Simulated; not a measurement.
NaTiO2:

```
Ti Na O
1.0
     1.50659    0.86983    5.39905
    -1.50659    0.86983    5.39905
     0.00000   -1.73966    5.39905
Ti Na O
1 1 2
Cartesian
  0.0000 0.0000 8.0986
  0.0000 0.0000 0.0000
  0.0000 0.0000 3.8257
  0.0000 0.0000 12.3714
```

The cell comes from a database or a generator and needn't be the stable form of this composition.

```yaml
Program: an electronic-structure code
Task: relaxation of cell and atoms
Functional: PBE
Potentials_or_basis: built-in PAW
Cutoff: "420 eV (not typed: the program's choice for these potentials)"
k_mesh: 10 × 10 × 10
Occupations: fermi-dirac, width 0.05 eV
Spin: no spin polarisation
```

At the start: volume 10.61 Å³/atom.

Q: How do energy, volume and symmetry change on relaxing?

A: It ends after 8 steps and the volume is 10.74 Å³/atom (+1.2 %); space group R-3m (No. 166, to 0.05 Å).

Step by step:
```csv
step,energy change (eV),largest force (eV/Å),volume (Å³)
1,0.0000,0.1997,42.45
2,-0.0165,0.1190,42.65
3,-0.0190,0.0188,42.81
4,-0.0187,0.0099,42.93
5,-0.0187,0.0040,42.94
6,-0.0211,0.0046,42.94
7,-0.0211,0.0000,42.98
8,-0.0212,0.0000,42.98
```

Final structure:
```
Ti Na O
1.0
     1.49644    0.86397    5.54019
    -1.49644    0.86397    5.54019
     0.00000   -1.72794    5.54019
Ti Na O
1 1 2
Cartesian
  0.0000 0.0000 8.3103
  0.0000 0.0000 0.0000
  0.0000 0.0000 3.9255
  0.0000 0.0000 12.6951
```

Caveat: the plane-wave basis is chosen anew once the cell has moved, so the energies of steps on either side of that aren't comparable; the pressure holds a Pulay correction of +0.6 GPa for the finite cutoff; an odd number of electrons without spin polarisation forces a metal; a magnetic or distorted state may lie lower.

Timing: a run of the PBE cell relaxation behind this (4 atoms in its input) took 29 s on one thread of Intel Xeon at 2.3 GHz, with a peak memory of 0.43 GiB. Launch command: `dft run input.yaml --threads 1 --pin off --max-ram 3584MiB --backend cpu --events-out ev --progress --plain --runs-dir out`. The host was shared with other jobs. The program was a development build.
